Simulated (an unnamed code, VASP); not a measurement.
**LuH3O3: VASP beside the unnamed code**

```
Lu H O
1.0
     6.22563    0.00000    0.00000
    -3.11281    5.39155    0.00000
     0.00000    0.00000    3.46341
Lu H O
2 6 6
Direct
  0.66667 0.33333 0.75000
  0.33333 0.66667 0.25000
  0.86118 0.72291 0.25000
  0.27709 0.13826 0.25000
  0.13826 0.86118 0.75000
  0.86174 0.13882 0.25000
  0.72291 0.86174 0.75000
  0.13882 0.27709 0.75000
  0.91509 0.60105 0.25000
  0.39895 0.31405 0.25000
  0.31405 0.91509 0.75000
  0.68595 0.08491 0.25000
  0.60105 0.68595 0.75000
  0.08491 0.39895 0.75000
```

Alike in both runs: task electric field gradients; functional r2SCAN; k mesh 5 × 5 × 7; occupations fermi-dirac, width 0.02 eV; no spin polarisation.

|  | VASP | unnamed code |
| --- | --- | --- |
| version | VASP 6.6.1 | unnamed code |
| potentials or method | VASP PAW PBE potentials, release 64 (Lu, H, O) | plane-wave PAW, scalar-relativistic |
| plane-wave cutoff (eV) | 520 | 500 |
| valence electrons in the cell | 92 | 92 |

|  | VASP | unnamed code | unnamed code less VASP |
| --- | --- | --- | --- |
| gap on the k mesh at the Fermi level (eV) | 4.14 | 4.20 | +0.066 |
| pressure (GPa) | -1.4 | -2.3 | -0.86 |
| largest component of the traceless stress (GPa) | 0.44 | 0.63 | +0.190 |
| rms of the force components (eV/Å) | 0.166 | 0.244 | +0.0779 |
| Vzz of the field gradient on the site that differs most (V/Å²) | -110.0 | -107.3 | +2.69 |

Atom by atom the forces differ by 0.084 eV/Å (rms over components). The unnamed code warned: «gradients_without_spin_orbit».

Caveats: the PAW data sets were made with another functional, which shifts forces and pressure a little (VASP); spin-orbit coupling is left out, which moves the levels of the heavy elements; an odd mesh through Γ misses points on the zone boundary, where band edges often lie. r2SCAN opens gaps a little over a GGA but as a rule still falls short of measured ones.

How long it took:

|  | VASP | unnamed code |
| --- | --- | --- |
| wall time | not given | 34 s |
| run on | 1 core | 1 thread |
| processor | Intel Xeon Platinum 8559C (Emerald Rapids) | Arm Neoverse V2 |
| launch command | `mpirun -np 1 vasp_std > vasp.out` | `dft run input.yaml --threads 1 --pin off --max-ram 2560MiB --backend cpu --events-out ev --progress --plain --runs-dir out` |

Each time is that of a single run on a host shared with other jobs, which can slow it. A time includes anything else that the run computed. The unnamed code was a development build.
